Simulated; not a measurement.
**CH₄N₂O: a ladder of functionals and wavefunction methods**

Aim: compute CH₄N₂O with functionals from several rungs and with coupled cluster. The yardstick is the atomisation energy at the CCSD(T) limit.

The runs use an electronic-structure code, Gaussian basis; functionals in def2-TZVPP, the program's frozen cores in correlated methods.

The runs, in order: LDA (SPW92), PBE-D4, revPBE-D4, BLYP-D4, r2SCAN-D4, B97M-V, PBE0-D4, B3LYP-D4, r2SCANh-D4, r2SCAN0-D4, HSE06-D4, BHLYP-D4, CAM-B3LYP-D4, LC-ωPBE, ωB97X-V, ωB97M-V, B2PLYP, PBE-QIDH; CCSD(T)/def2-SVP; CCSD(T)/def2-TZVPP; MP2/def2-QZVPP; extrapolation to the limit; RPA on PBE.

**1. Structure used throughout**

An earlier PBE0-D4 in a triple-zeta def2 set relaxation fixed the geometry.

SMILES `NC(N)=O`, 8 atoms, charge 0, spin multiplicity 1.

Atoms are counted from 1 here; the program's logs count them from 0.

Bond lengths: N1–C2 1.376 Å, N1–H5 1.006 Å, N1–H6 1.006 Å, C2–N3 1.376 Å, C2–O4 1.211 Å, N3–H7 1.006 Å, N3–H8 1.006 Å. Angles: C2–N1–H5 113.4°, C2–N1–H6 118.4°, H5–N1–H6 115.2°, N1–C2–N3 114.1°, N1–C2–O4 122.9°, N3–C2–O4 122.9°, C2–N3–H7 113.4°, C2–N3–H8 118.4°, H7–N3–H8 115.2°.

As a file:

```
N    -0.07933    1.14612   -0.24294
C    -0.23056   -0.21315   -0.39827
N     0.33716   -0.96057    0.60855
O    -0.81222   -0.70816   -1.33849
H    -0.65808    1.68609   -0.86381
H     0.00721    1.51370    0.68949
H     0.39808   -1.94120    0.39252
H     1.12983   -0.57994    1.09725
```

**2. LDA**

This LDA is Slater exchange with PW92 correlation.

in.yaml

```yaml
crystal:
  periodic: [false, false, false]
  atoms:
    - {symbol: N, position_ang: [-0.079329, 1.146118, -0.242937]}
    - {symbol: C, position_ang: [-0.230558, -0.213150, -0.398266]}
    - {symbol: N, position_ang: [0.337163, -0.960565, 0.608545]}
    - {symbol: O, position_ang: [-0.812219, -0.708162, -1.338490]}
    - {symbol: H, position_ang: [-0.658083, 1.686094, -0.863814]}
    - {symbol: H, position_ang: [0.007210, 1.513699, 0.689495]}
    - {symbol: H, position_ang: [0.398083, -1.941197, 0.392517]}
    - {symbol: H, position_ang: [1.129833, -0.579939, 1.097249]}
basis:
  gaussian: {orbitals: def2-TZVPP}
hamiltonian: {xc: lda}
output: {orbitals: {seedname: orbitals}}
```

On the command line:

```sh
$ dft run in.yaml --threads 4 --pin off --events-out ev --progress --plain --max-ram 10444MiB
```

Further steps of the session: PBE-D4 (GGA); revPBE-D4 (GGA); BLYP-D4 (GGA); r2SCAN-D4 (meta-GGA); B97M-V (meta-GGA); PBE0-D4 (hybrid); B3LYP-D4 (hybrid); r2SCANh-D4 (hybrid); r2SCAN0-D4 (hybrid); HSE06-D4 (hybrid); BHLYP-D4 (hybrid); CAM-B3LYP-D4 (range-separated); LC-ωPBE (range-separated); ωB97X-V (range-separated); ωB97M-V (range-separated); B2PLYP (double hybrid); PBE-QIDH (double hybrid); CCSD(T) in def2-SVP; CCSD(T) in def2-TZVPP; MP2 in def2-QZVPP; RPA on PBE orbitals.

**Question.** What will the summary of the whole plan be? Wanted: atomisation energy, CCSD(T)/CBS; farthest beyond LDA; mean size of error, GGA; mean size of error, meta-GGA; mean size of error, hybrid; mean size of error, range-separated; mean size of error, double hybrid; gap, smallest and largest; T1 diagnostic.

The runs gave:

| quantity | value |
| --- | --- |
| atomisation energy, CCSD(T)/CBS | 751.7 kcal/mol |
| functionals within 3.8 kcal/mol (0.5 %) | r2SCAN-D4, B97M-V, B2PLYP |
| farthest beyond LDA | PBE-D4 (+34.8 kcal/mol) |
| mean size of error, GGA | 20.1 kcal/mol |
| mean size of error, meta-GGA | 2.0 kcal/mol |
| mean size of error, hybrid | 13.0 kcal/mol |
| mean size of error, range-separated | 7.3 kcal/mol |
| mean size of error, double hybrid | 5.4 kcal/mol |
| gap, smallest and largest | 5.54 eV (BLYP-D4), 13.10 eV (LC-ωPBE) |
| T1 diagnostic | 0.0139 |
| triples share of the correlation energy | 4.0 % |

In words: The LDA atomisation energy is off by 142.4 kcal/mol (19 %): it overbinds. PBE-D4 is off by +34.8 kcal/mol. Double hybrids carry the basis error of their MP2 part in triple zeta, and no dispersion term here, so their miss is partly the set-up's. Taken by rung, meta-GGA functionals do best (2.0 kcal/mol on average) and GGA ones worst beyond LDA (20.1 kcal/mol). The reference freezes the cores and leaves out relativity and excitations past (T), so misses under about 3.8 kcal/mol can't be ranked. Hartree-Fock recovers 65 % of the binding; the rest is correlation. CCSD(T) in def2-SVP is off by -50.8 kcal/mol, worse than the median functional, from the basis alone. Orbital gaps span 5.5 to 13.1 eV; exact exchange widens them. Against the measured enthalpy of formation, CCSD(T)/CBS is off by +3.9 kcal/mol and PBE-D4 by -30.9 kcal/mol. Left out at every level are anharmonicity, which would lower the calculated values a little, and the spin-orbit lowering of the C, O atoms, which would raise them a little; core-valence correlation, missing in the reference, would lower it.

**Sources of the measured values.**

From CRC Handbook of Chemistry and Physics, for the gas of CH4N2O at 298.15 K: enthalpy of formation -245.8 kJ/mol.

Timing: 23 of the runs behind this (inputs of 8 atoms) took 0.6 to 42 s of wall time each (median 2.2 s), on 4 threads of Arm Neoverse V1. Among them: BLYP-D4/def2-TZVPP single point, 0.95 s; LC-wPBE/def2-TZVPP single point, 1.2 s; CCSD(T)/def2-SVP single point, 1.4 s; r2SCAN0-D4/def2-TZVPP single point, 2.3 s; wB97M-V/def2-TZVPP single point, 4.7 s; PBE0-D4/def2-TZVP vibrational analysis, 42 s. Each time covers all that its run computed. The hosts were shared, and the program was a development build.
